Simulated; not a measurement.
**What hybrid functionals make of WN$_{2}$**

```yaml
crystal:
  lattice:
    - [2.92015, 0.00000, 0.00000]
    - [-1.46008, 2.52893, 0.00000]
    - [0.00000, 0.00000, 7.77417]
  atoms:
    - { symbol: N, position: [0.00000, 0.00000, 0.90979] }
    - { symbol: N, position: [0.00000, 0.00000, 0.09021] }
    - { symbol: N, position: [0.00000, 0.00000, 0.40979] }
    - { symbol: N, position: [0.00000, 0.00000, 0.59021] }
    - { symbol: W, position: [0.33333, 0.66667, 0.75000] }
    - { symbol: W, position: [0.66667, 0.33333, 0.25000] }
```

All runs: unnamed code, plane waves and PAW, scalar-relativistic (no spin–orbit coupling), 6×6×2 k-mesh, Gaussian smearing of 0.05 eV, no spin polarisation. Semilocal reference PBE: gap 1.53 eV, pressure 3.2 GPa. The hybrids carry no U.

Q: Order these functionals by the gap that they give, smallest first.
A. PBE0-type hybrid with an exact-exchange fraction taken as 1/ε∞
B. r2SCAN0-type hybrid with an exact-exchange fraction of 0.15
C. HSE06-type hybrid with an exact-exchange fraction of 0.2
D. r2SCAN0

A: A (1.93 eV), C (2.10 eV), B (2.45 eV), D (2.87 eV).

Q: What are the full results?

A: 
```
                                                    functional      gap  pressure (GPa)  stress xx / yy / zz (GPa)  cutoff (eV)  core-seconds
PBE0-type hybrid with an exact-exchange fraction taken as 1/ε∞  1.93 eV            -0.2           0.3 / 0.3 / -1.1          420           240
      HSE06-type hybrid with an exact-exchange fraction of 0.2  2.10 eV            -6.1         -5.0 / -5.0 / -8.5          420            38
   r2SCAN0-type hybrid with an exact-exchange fraction of 0.15  2.45 eV            -8.0        -6.7 / -6.7 / -10.5          500            51
                                                       r2SCAN0  2.87 eV           -11.4        -9.6 / -9.6 / -14.8          500            56
```

In the PBE0 form, going from an exact-exchange fraction of 0.00 to 0.07 opens the gap by 0.39 eV, or 0.55 eV for each tenth. The dielectric-dependent PBE0 form takes the fraction 0.071 = 1/ε∞, that is ε∞ = 14.0. On shared hosts the hybrid runs at the reference's cutoff took roughly 15 to 97 times the core time of the semilocal one on the same mesh, with some more bands.

Caveats: at least one run has a pressure over 8 GPa or diagonal stresses over 5 GPa apart; core times come from shared hosts and scatter; gaps are read on a coarse mesh; stress loosely converged; the structure was taken from the Materials Project database, whose cells are computed, and wasn't matched to a measured crystal.

Hardware used for the timed runs behind this: 4 threads of Arm Neoverse V1. The machines were shared, and the program was a development build.
